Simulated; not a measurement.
BaSrO2 (P4/mmm) from a database of computed structures, relaxed with r2SCAN: space group P4/mmm (No. 123), tetragonal; conventional cell a = 3.800 Å, c = 5.368 Å, 19.38 Å³ an atom. Ba is surrounded by 6 O at 2.68–2.69 Å; Sr is surrounded by 6 O at 2.68–2.69 Å; O is surrounded by 2 Ba at 2.68 Å and 4 Sr at 2.69 Å; O is surrounded by 2 Sr at 2.68 Å and 4 Ba at 2.69 Å. The primitive cell holds 4 atoms in 77.50 Å³. No magnetic order and no zero-point or thermal motion.

Computed values: HSE06+SOC (4×4×4) gives a least gap of 3.47 eV, with the direct gap within 0.05 eV of it. r2SCAN's ε∞ is 3.71.

Task: What is the density?

Result: The cell holds 1 Ba, 1 Sr, 2 O: M = 1×137.327 + 1×87.620 + 2×15.999 = 256.94 u in V = 77.50 Å³. ρ = 1.66054 × M/V = 1.66054 × 256.94/77.50 = 5.505 g/cm³, for the static r2SCAN lattice.

Task: At what wavelength does absorption set in by HSE06+SOC, excitons left aside?

Result: λ = 1239.84 eV nm/E: 357 nm for the least gap. That lies in the ultraviolet, so by this gap the crystal is transparent to visible light.

Task: What refractive index and reflectivity at normal incidence follow, below the gap and above the phonons?

Result: n = √3.71 = 1.926; R = ((n − 1)/(n + 1))² = (0.926/2.926)² = 10.0 % a face.

Only the levels marked +SOC include spin-orbit coupling.

The meshes of the hybrids are coarse, so their gaps aren't converged to the digits shown.

Run times: 6 timed runs behind this (inputs of 4 atoms) took 2.5 s to 4 min of wall time each (median 13 s), on 2 threads of Arm Neoverse V2. For example: r2SCAN relaxation, 16 s. Launch command: `dft run input.yaml --threads 2 --pin off --max-ram 2211MiB --backend cpu --events-out ev --progress --plain --runs-dir out`. The hosts were shared with other jobs. The program was a development build.
